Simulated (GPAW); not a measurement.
A run of GPAW 26.7.0:

Contents of run.py:

```python
from ase import Atoms
from ase.calculators.mixing import SumCalculator
from ase.filters import FrechetCellFilter
from ase.io import write
from ase.optimize import BFGS
from dftd3.ase import DFTD3
from gpaw import GPAW, PW

atoms = Atoms(['In', 'In', 'P', 'P'],
              cell=[[4.1681106533, 0.0, 0.0],
                    [-2.0840553266, 3.6096897115, 0.0],
                    [0.0, 0.0, 6.83999007]],
              scaled_positions=[[0.3333333333, 0.6666666667, 0.00019625],
                                [0.6666666667, 0.3333333333, 0.50019625],
                                [0.3333333333, 0.6666666667, 0.37480475],
                                [0.6666666667, 0.3333333333, 0.87480475]],
              pbc=True)

calc = GPAW(mode=PW(600),
            xc='MGGA_X_R2SCAN+MGGA_C_R2SCAN',
            kpts={'size': (5, 5, 3), 'gamma': True},
            occupations={'name': 'fermi-dirac', 'width': 0.05},
            nbands=31,
            convergence={'density': 1e-05, 'energy': 1e-05},
            maxiter=150,
            txt='gpaw.txt')
atoms.calc = SumCalculator([calc, DFTD3(method='r2scan', damping='d3bj')])
opt = BFGS(FrechetCellFilter(atoms), trajectory='relax.traj', logfile='-')
done = opt.run(fmax=0.02, steps=40)
calc.write('gs.gpw')
write('result.traj', atoms)
print('Converged:', done)
print('Cell:', atoms.cell.cellpar().round(4))
print('Volume:', round(atoms.get_volume(), 4))
print(atoms.get_scaled_positions().round(5))
```

Potentials or basis: GPAW PAW data sets (gpaw-data 1.2.1), pw.

Command:

```console
$ OMP_NUM_THREADS=1 python run.py
```

Hardware: 1 thread of Intel(R) Xeon(R) Platinum 8488C (Sapphire Rapids), on a shared host.

Task: How long does it take, and how much memory?

Result: Run time: 2.9 min on 1 thread of Intel(R) Xeon(R) Platinum 8488C (Sapphire Rapids) (shared host), peak memory 0.58 GiB. Counts: scf iterations 45, plane waves 3441, bands 31, k points 12, ion steps 3.
